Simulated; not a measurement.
Cell and atoms are relaxed with the symmetry kept. Start:

```yaml
crystal:
  lattice:
    - [2.27500, -8.23000, 0.00000]
    - [2.27500, 8.23000, 0.00000]
    - [0.00000, 0.00000, 4.45000]
  atoms:
    - { symbol: Y, position: [0.90000, 0.10000, 0.75000] }
    - { symbol: Y, position: [0.10000, 0.90000, 0.25000] }
    - { symbol: Pb, position: [0.57000, 0.43000, 0.75000] }
    - { symbol: Pb, position: [0.43000, 0.57000, 0.25000] }
    - { symbol: Pb, position: [0.25000, 0.75000, 0.75000] }
    - { symbol: Pb, position: [0.75000, 0.25000, 0.25000] }
```

These are results of DFT PBE, scalar-relativistic, plane waves, PAW, not measurements.

Settings: cutoff 420 eV, Γ-centred mesh 8×8×8 on the computed 6-atom cell, Gaussian smearing of 0.10 eV; no spin polarisation.

Q: What does it relax to?

A: The volume increases by 1.24 Å³/atom to 29.01 Å³/atom, and the energy falls by 17.8 meV/atom. Final structure:
```cif
data_structure
_symmetry_space_group_name_H-M 'Cmcm'
_symmetry_Int_Tables_number 63
_cell_length_a 4.5697
_cell_length_b 16.7509
_cell_length_c 4.5480
_cell_angle_alpha 90.000
_cell_angle_beta 90.000
_cell_angle_gamma 90.000
_cell_volume 348.13
loop_
_atom_site_label
_atom_site_type_symbol
_atom_site_symmetry_multiplicity
_atom_site_Wyckoff_symbol
_atom_site_fract_x
_atom_site_fract_y
_atom_site_fract_z
_atom_site_occupancy
Y1 Y 4 c 0.00000 0.09512 0.25000 1
Pb1 Pb 4 c 0.00000 0.43210 0.25000 1
Pb2 Pb 4 c 0.50000 0.24839 0.25000 1
```

Spin–orbit coupling is left out, which can shift energies with elements as heavy as these.

A run of the PBE cell relaxation behind this (6 atoms in its input) took 3.4 min of wall time on one thread of Intel Xeon 6975P-C (Granite Rapids). Command: `dft run input.yaml --threads 1 --pin off --max-ram 2560MiB --backend cpu --events-out ev --progress --plain --runs-dir out`. The host was shared, and the program was a development build.
